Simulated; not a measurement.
## Br on an O site in SrLaCoO4

Computed with a plane-wave PAW code (scalar-relativistic, PAW set soft_2): PBEsol+U (Co 4 eV), collinear spin, 420 eV cutoff, k-mesh 5×5×5.

The relaxed host crystal (no gap at this level of theory):

```
Co La O Sr
1.0
    -1.90105    1.90105    6.22119
     1.90105   -1.90105    6.22119
     1.90105    1.90105   -6.22119
Co La O Sr
1 1 4 1
Cartesian
  0.0000 0.0000 0.0424
  0.0000 0.0000 4.4595
  0.0000 1.9011 6.1556
  1.9011 0.0000 6.1556
  0.0000 0.0000 10.4028
  0.0000 0.0000 2.1361
  0.0000 0.0000 7.9756
```

Supercell of 21 atoms, rows of the matrix [[-1,-1,-2],[0,0,-1],[1,-2,-1]] times the cell vectors; Br on an O site at (0.995, 0.495, 0.500) in fractions of the cell above. Atoms are relaxed at the host's cell.

Nearest atoms to the Br atom: in the perfect crystal Co 1.90 Å, Co 1.90 Å; relaxed Co 2.12 Å, Co 2.12 Å, O 2.62 Å.

| charge | moment of the cell (μB) | moment on Br (μB) | gap of the cell on the mesh (eV) |
| --- | --- | --- | --- |
| 0 | 3.00 | 0.00 | 1.17 |

Formation energy of the neutral defect: 4.76 eV, taking atoms from and to the elements' standard states (no corrections for gases), so it belongs to those chemical potentials alone.

Relaxed cell at charge 0:

```
SrLaCoO4 Br_O charge 0
1.0
    -3.8021   -3.8021    0.0000
    -1.9011   -1.9011    6.2212
    -7.6042    3.8021    0.0000
Co La Br O Sr
3 3 1 11 3
Direct
  0.6533 0.9957 0.6546
  0.3318 0.0030 0.3333
  0.0177 0.9957 0.0121
  0.3239 0.7089 0.6545
  0.9706 0.7254 0.3333
  0.6338 0.7089 0.0121
  0.7917 0.0832 0.8333
  0.5044 0.9693 0.5004
  0.1930 0.9693 0.1662
  0.9954 0.9814 0.4994
  0.6899 0.9814 0.1673
  0.3524 0.9619 0.8333
  0.8305 0.6824 0.6680
  0.5072 0.6523 0.3333
  0.1537 0.6824 0.9987
  0.4926 0.3310 0.6420
  0.1563 0.3540 0.3333
  0.8431 0.3310 0.0247
  0.0755 0.3057 0.6242
  0.6975 0.2717 0.3333
  0.2854 0.3057 0.0425
```

Caveats: bands were filled unevenly over the k points at some point of the run; open f or d shells may hold a state above the lowest; small supercell, so energies and levels can be off by tenths of an eV; the atoms kept the symmetry of the start, so a distorted state could lie lower.

Bromine is too large for the in-plane oxygen site. The two Co neighbours move apart from 1.90 to 2.12 Å, and Br buckles out of the line between them, yet the Co–Br contacts remain short for a cobalt bromide. This compression, together with the loss of strong Co–O bonding, probably accounts for much of the 4.76 eV formation energy.

Bromide needs one electron fewer than oxide to fill its shell, so the substitution leaves an electron for the cobalt d states. The zero moment on Br fits a closed-shell anion. The cell moment of 3.00 μB would suit one high-spin divalent Co among low-spin trivalent ones, but other spin combinations give the same total.

The gapless host disagrees with the semiconducting behaviour known for SrLaCoO4, probably because a cell with a single Co excludes antiferromagnetic or mixed-spin order. The gap in the defect cell therefore cannot be credited to Br alone, and the formation energy may include a change in the cobalt spin state besides the cost of substitution.

Wall time of the runs, where recorded: PBEsol+U single point (21 atoms), 71 s; PBEsol+U cell relaxation (7 atoms), 4.1 min; PBEsol+U relaxation (21 atoms), 17 min. They ran on 8 threads of Arm Neoverse V2. Launch command: `dft run input.yaml --threads 8 --pin off --max-ram 14336MiB --backend cpu --events-out ev --progress --plain --runs-dir out`. This isn't a like-for-like benchmark. The machines were shared, so the times are rough. The program was a development build.
